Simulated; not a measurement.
# CrBrO under changes of volume

One of the cells (17.396 Å³/atom); the others are scaled copies at fixed shape and fractional positions:

```
CELL_PARAMETERS angstrom
3.23200 0.00000 0.00000
0.00000 3.86300 0.00000
0.00000 0.00000 8.36000
ATOMIC_POSITIONS crystal
Br 0.50000 0.00000 0.68000
Br 0.00000 0.50000 0.32000
Cr 0.00000 0.00000 0.89800
Cr 0.50000 0.50000 0.10200
O 0.50000 0.00000 0.03500
O 0.00000 0.50000 0.96500
```

| Quantity | Value |
| --- | --- |
| Program | unnamed code |
| Functional | PBEsol |
| Potentials or basis | built-in PAW |
| Cutoff | 420 eV (not typed: the program's choice for these potentials) |
| k mesh | 8 × 7 × 4 |
| Occupations | fermi-dirac, width 0.05 eV |
| Spin | collinear spin, ferromagnetic start |
| Starting moments | [0.0, 0.0, 3.0, 3.0, 0.0, 0.0] μB |

```tsv
volume (Å³/atom)	energy over the lowest point (meV/atom)	pressure (GPa)	gap on the mesh (eV)	largest force (eV/Å)
16.352	30.91	8.9	0.22	1.572
16.700	14.84	6.0	0.21	1.396
17.048	4.75	3.4	0.19	1.231
17.396	0.00	1.0	0.18	1.078
17.744	0.05	-1.0	0.17	0.936
18.092	4.38	-2.9	0.16	0.802
18.440	?	?	?	?
```

What does the run at 18.440 Å³/atom give?

Energy over the lowest point 12.59 meV/atom; pressure -4.6 GPa; gap on the mesh 0.15 eV; largest force 0.678 eV/Å.

Worked out: A Birch-Murnaghan fit of order 3 (a polynomial in V^(-2/3)) to the other rows has its minimum at 17.56 Å³/atom with B0 = V·E''(V) = 105 GPa and B' = 4.6 at fixed shape and positions, which overstates the stiffness. It gives 12.56 meV/atom at 18.440 Å³/atom, against the run's 12.59, and -dE/dV = -4.6 GPa, against -4.6. A straight line through the other rows of the gap, of slope -0.608 eV per unit of ln V, extrapolates to 0.15 eV, against the run's 0.15.

Energies are extrapolated to zero smearing.

Caveats: odd divisions of the mesh miss points on the zone boundary, where band edges often lie, so the gap on the mesh can be too wide; this functional lacks dispersion, which binds the layers, so the pressure and a relaxed spacing across them are unreliable; only a ferromagnetic start was run, and an antiferromagnetic order may lie lower in energy; the PAW data sets come from PBE, with cores solved anew for the run's functional, which leaves a small shift of forces and pressure; forces of over 1 eV/Å show positions far from the minimum, so gaps and moduli don't describe the material at rest (some runs).

A mesh can miss the band edges. Spin-orbit coupling on Br is left out.

Time and hardware: 7 timed runs behind this (PBEsol single point; inputs of 6 atoms) took 20 to 26 s of wall time each (median 24 s), on one thread of Intel Xeon at 2.3 GHz. Launch command: `dft run input.yaml --threads 1 --pin off --max-ram 3584MiB --backend cpu --events-out ev --progress --plain --runs-dir out`. The hosts were shared, and the program was a development build.
